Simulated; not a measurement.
Starting structure of a cell relaxation (symmetry kept):

```cif
data_structure
_symmetry_space_group_name_H-M 'Cmmm'
_symmetry_Int_Tables_number 65
_cell_length_a 3.2194
_cell_length_b 4.6588
_cell_length_c 4.4600
_cell_angle_alpha 90.000
_cell_angle_beta 90.000
_cell_angle_gamma 90.000
_cell_volume 66.89
loop_
_atom_site_label
_atom_site_type_symbol
_atom_site_symmetry_multiplicity
_atom_site_Wyckoff_symbol
_atom_site_fract_x
_atom_site_fract_y
_atom_site_fract_z
_atom_site_occupancy
Ta1 Ta 2 c 0.50000 0.00000 0.50000 1
Mo1 Mo 2 a 0.00000 0.00000 0.00000 1
```

Method: DFT r2SCAN, scalar-relativistic, plane waves, PAW.

Cutoff 500 eV; k points 16×16×10 on the computed 2-atom cell (Γ-centred); Gaussian smearing, width 0.10 eV; no spin polarisation.

What does it relax to?

The volume goes down by 0.03 Å³/atom to 16.69 Å³/atom, and the energy falls by 0.1 meV/atom. Final structure:
```
Ta Mo
1.0
     1.61143   -2.32613    0.00000
     1.61143    2.32613    0.00000
     0.00000    0.00000    4.45260
Ta Mo
1 1
Cartesian
  1.6114 0.0000 2.2263
  0.0000 0.0000 0.0000
```

Spin–orbit coupling is left out, which can shift energies with elements as heavy as these.

Run time: the r2SCAN cell relaxation behind this (2 atoms in its input) took 2.3 min on one thread (processor not recorded). The program was a development build.
